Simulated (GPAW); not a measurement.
Runs of GPAW 26.7.0 on HgTe (Coloradoite). Symmetry: F-43m, No. 216, cubic system. The conventional cell has a = 6.429 Å, b = 6.429 Å, c = 6.429 Å, α = 90.00°, β = 90.00°, γ = 90.00°. Hg (site symmetry -43m) is surrounded by 4 Te at 2.78 Å. Te (site symmetry -43m) is surrounded by 4 Hg at 2.78 Å. 

| task | level | potentials or basis | cell | optimizer | fmax | max steps | convergence | band path | gap on the mesh (eV) | pressure (GPa) | relaxed volume (Å³/atom) |
| --- | --- | --- | --- | --- | --- | --- | --- | --- | --- | --- | --- |
| relaxation of cell and atoms | PBEsol+D3(BJ)+ATM | PAW data sets generated in the run's folder for this functional, pw | relaxed | BFGS | 0.02 eV/Å | 60 | density=1e-05 forces=0.0001 | - | none | 0.0 | (a) |
| relaxation of cell and atoms | PBEsol | PAW data sets generated in the run's folder for this functional, pw | relaxed | BFGS | 0.02 eV/Å | 60 | density=1e-05 forces=0.0001 | - | none | 0.1 | 34.42 |
| band structure | PBEsol | PAW data sets generated in the run's folder for this functional, pw | as given | - | - | - | - | GXWKGLUWLK,UX | - | 1.7 | - |
| relaxation of cell and atoms | PBEsol+D3 | PAW data sets generated in the run's folder for this functional, pw | relaxed | BFGS | 0.02 eV/Å | 60 | density=1e-05 forces=0.0001 | - | none | 0.0 | 33.33 |

Alike in all rows: no spin polarisation; k mesh 7 × 7 × 7; cutoff (eV) 600; smearing fermi-dirac 0.05 eV.

Task: Estimate the missing entries.

Result: (a) 33.36.

Caveats: the real-space grid changes only in steps as the cell moves (some runs); pairwise dispersion overbinds metals, which lowers pressure and volume (some runs); spin-orbit coupling is left out, which moves the levels of the heavy elements (some runs).

A k mesh can miss the band edges, and the runs leave out spin-orbit coupling on Hg, Te.

A gap of «none» marks a metal or a gap under the smearing width.

Time and hardware: 4 timed runs behind this (inputs of 2 atoms) took 49 s to 2.4 min of wall time each, on one thread of Intel Xeon Platinum 8488C (Sapphire Rapids) or Intel Xeon at 2.5 GHz (Skylake/Cascade Lake). Among them: PBEsol band structure, 49 s; PBEsol+D3 cell relaxation, 2 min; PBEsol cell relaxation, 2.4 min. The times give a sense of scale, and aren't a controlled comparison. The hosts were shared with other jobs.
